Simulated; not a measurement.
# Al3Pt2: properties at the relaxed cell

The task here is to estimate one member of a computed series from the others.

Method: DFT PBE, scalar-relativistic, plane waves, PAW.

## The structure to begin with

It takes space group P-3m1 (No. 164, trigonal). The conventional cell has a = 4.242 Å, b = 4.242 Å, c = 5.232 Å, α = 90.00°, β = 90.00°, γ = 120.00°. Al (site symmetry -3m) is surrounded by 6 Pt at 2.60 Å. Al (site symmetry 3m) has 5 Pt at 2.51 to 2.72 Å as nearest neighbours. Around Pt (site symmetry 3m) lie 8 Al at 2.51 to 2.72 Å.

Coordinates:

```cif
data_structure
_symmetry_space_group_name_H-M 'P-3m1'
_symmetry_Int_Tables_number 164
_cell_length_a 4.2418
_cell_length_b 4.2418
_cell_length_c 5.2316
_cell_angle_alpha 90.000
_cell_angle_beta 90.000
_cell_angle_gamma 120.000
_cell_volume 81.52
loop_
_atom_site_label
_atom_site_type_symbol
_atom_site_symmetry_multiplicity
_atom_site_Wyckoff_symbol
_atom_site_fract_x
_atom_site_fract_y
_atom_site_fract_z
_atom_site_occupancy
Al1 Al 1 a 0.00000 0.00000 0.00000 1
Al2 Al 2 d 0.33333 0.66667 0.64690 1
Pt1 Pt 2 d 0.33333 0.66667 0.16688 1
```

It goes back to an entry of the Materials Project, which need not be the stable form.

This cell was relaxed beforehand with the same method: volume 16.30 Å³/atom, gap on the mesh none (metal).

Set-up of the first run:

Contents of input.yaml:

```yaml
crystal:
  lattice:
    - [4.241754216, 0.0, 0.0]
    - [-2.120877108, 3.6734669076, 0.0]
    - [0.0, 0.0, 5.23156127]
  atoms:
    - { symbol: Al, position: [0.0, 0.0, 0.0] }
    - { symbol: Al, position: [0.3333333333, 0.6666666667, 0.6469027884] }
    - { symbol: Al, position: [0.6666666667, 0.3333333333, 0.3530972116] }
    - { symbol: Pt, position: [0.3333333333, 0.6666666667, 0.1668829328] }
    - { symbol: Pt, position: [0.6666666667, 0.3333333333, 0.8331170672] }
basis:
  ecutwfc: 420
kpoints:
  mp_grid: { grid: [12, 12, 8] }
hamiltonian:
  xc: pbesol
scf:
  occupations: { method: gaussian, width: 0.1 }
output:
  forces: true
  stress: true
  eigenvalues: true
relax:
  adjacent_minimum: "off"
  f_tol: 0.005
  max_steps: 50
  cell: { stress_tol: 0.05 }
```

Launch:

```
$ dft run input.yaml --threads 2 --pin off --max-ram 5120MiB --backend cpu --events-out ev --progress --plain --runs-dir out
```

Among the steps run: The cell under PBEsol; Relaxing with PBE+D3(BJ); The cell under LDA; Relaxing with r2SCAN.

One of the session's tables, all rows but one given; the rest of the session is left out.

It belongs to the step «One structure, several functionals». 

```
functional  a (Å)  b (Å)  c (Å)  volume (Å³/atom)
       PBE  4.242  4.242  5.232             16.30
    PBEsol      ?      ?      ?                 ?
PBE+D3(BJ)  4.194  4.194  5.184             15.80
       LDA  4.175  4.175  5.145             15.54
    r2SCAN  4.213  4.213  5.186             15.94
```

Q: Estimate the row for PBEsol from the others.

As computed: a (Å): 4.207; b (Å): 4.207; c (Å): 5.179; volume (Å³/atom): 15.87. In the column «a (Å)» it lies between PBE+D3(BJ) (4.194) and r2SCAN (4.213).

Wall times with 5 atoms in the input, where recorded: PBEsol cell relaxation, 25 s; PBE cell relaxation, 27 s; LDA cell relaxation, 31 s; PBE+D3(BJ) cell relaxation, 32 s; r2SCAN cell relaxation, 60 s. They ran on 2 threads of Intel Xeon Platinum 8488C (Sapphire Rapids). Each time covers all that its run computed. The hosts were shared, so the times are rough. The program was a development build.
